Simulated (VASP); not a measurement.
# Compounds in the rock-salt structure: relaxation of the cell

PBE, VASP 6.6.1. Relaxation passes: 2. Cutoff, mesh and other numerical settings are chosen for each system.

| System | Volume (Å³) |
|---|---|
| NaH | 27.393 |
| CaO | 28.081 |
| BaO | 43.212 |
| AgCl | 43.135 |
| MgSe | 41.649 |
| SnSe | 55.538 |
| AgBr | 49.619 |
| NaI | 68.522 |

## Input for CaO

INCAR.step1:
```
GGA = PE
ISMEAR = 0
SIGMA = 0.03
LWAVE = F
LCHARG = F
NSW = 60
PREC = Accurate
LASPH = T
LREAL = F
ALGO = Normal
EDIFF = 1E-7
NELM = 120
GGA_COMPAT = F
IBRION = 2
ISIF = 3
EDIFFG = -0.005
NELMIN = 4
ENCUT = 630
EFERMI = MIDGAP
```

INCAR.step3, as INCAR.step1 but for:
```
- NSW = 60
- IBRION = 2
- ISIF = 3
- EDIFFG = -0.005
- NELMIN = 4
+ ISIF = 2
```

KPOINTS:
```
k-points
0
Gamma
  8 8 8
```

POSCAR.step1:
```
CaO
1.0
    0.0000000000      2.4035556960      2.4035556960
    2.4035556960      0.0000000000      2.4035556960
    2.4035556960      2.4035556960      0.0000000000
Ca O
1 1
Direct
    0.0000000000      0.0000000000      0.0000000000
    0.5000000000      0.5000000000      0.5000000000
```

Commands (each step's output is kept before the next begins):
```
cat potpaw_PBE.64/Ca_sv_GW/POTCAR potpaw_PBE.64/O_GW/POTCAR > POTCAR
cp INCAR.step1 INCAR
cp POSCAR.step1 POSCAR
mpirun -np 1 vasp_std > vasp.out
cp CONTCAR POSCAR
mpirun -np 1 vasp_std > vasp.out
cp CONTCAR POSCAR
cp INCAR.step3 INCAR
mpirun -np 1 vasp_std > vasp.out
```

Run times: 8 timed runs behind this (PBE cell relaxation; inputs of 2 atoms) took 28 s to 2.3 min of wall time each (median 85 s), on one MPI rank of various AMD EPYC and Intel Xeon processors. The hosts were shared with other jobs, which can slow a run.
